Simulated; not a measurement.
## Relaxing Ta2Co

All numbers below come from an electronic-structure code, DFT PBE, scalar-relativistic, plane waves, PAW. Cutoff 420 eV, Γ-centred k mesh, Gaussian smearing, no spin polarisation in the final step.

The start is a database structure of Ta2Co, space group I4/mcm (No. 140).

```
Ta Co
1.0
    -3.04214    3.04214    2.48276
     3.04214   -3.04214    2.48276
     3.04214    3.04214   -2.48276
Ta Co
4 2
Direct
  0.16135 0.66135 0.82271
  0.66135 0.83865 0.50000
  0.33865 0.16135 0.50000
  0.83865 0.33865 0.17729
  0.75000 0.75000 0.00000
  0.25000 0.25000 0.00000
```

Steps on the 10×10×10 mesh (6 atoms). 4 of 5 steps are shown, and the free energy counts from the last. Trial steps that were taken back and renewals of the plane-wave basis can be among the rows.

```tsv
step	ΔF (meV/atom)	V (Å³/atom)	P (GPa)	largest force component (eV/Å)
1	3.3	15.32	3.93	0.056
2	4.0	15.86	-3.83	0.057
3	0.2	15.58	-0.02	0.020
5	0.0	15.58	0.00	0.007
```

A final relaxation ran on a 10×10×10 mesh. The relaxed crystal, I4/mcm (No. 140):

```
Ta Co
1.0
    -3.06366    3.06366    2.48954
     3.06366   -3.06366    2.48954
     3.06366    3.06366   -2.48954
Ta Co
4 2
Direct
  0.66114 0.16114 0.82228
  0.16114 0.33886 0.50000
  0.83886 0.66114 0.50000
  0.33886 0.83886 0.17772
  0.25000 0.25000 0.00000
  0.75000 0.75000 0.00000
```

For Ta2Co, the volume per atom is 15.58 Å³. The density is 14.95 g/cm³. The energy over the elements is -0.26 eV/atom and the gap on the 10×10×10 mesh is 0 eV (a metal).

Energies over the elements count from the elements' standard structures at the same level, with no empirical corrections.

The final run used a 10×10×10 mesh on its 6-atom cell and 0.10 eV smearing. The k mesh leaves about 4 meV/atom of noise in metals. Spin–orbit coupling is left out.

Symmetry constrained the relaxation, so the result can be a saddle point.

Cost: 2 runs of about 2.6 core-minutes in all, on Intel Xeon Platinum 8488C (Sapphire Rapids) (shared hosts).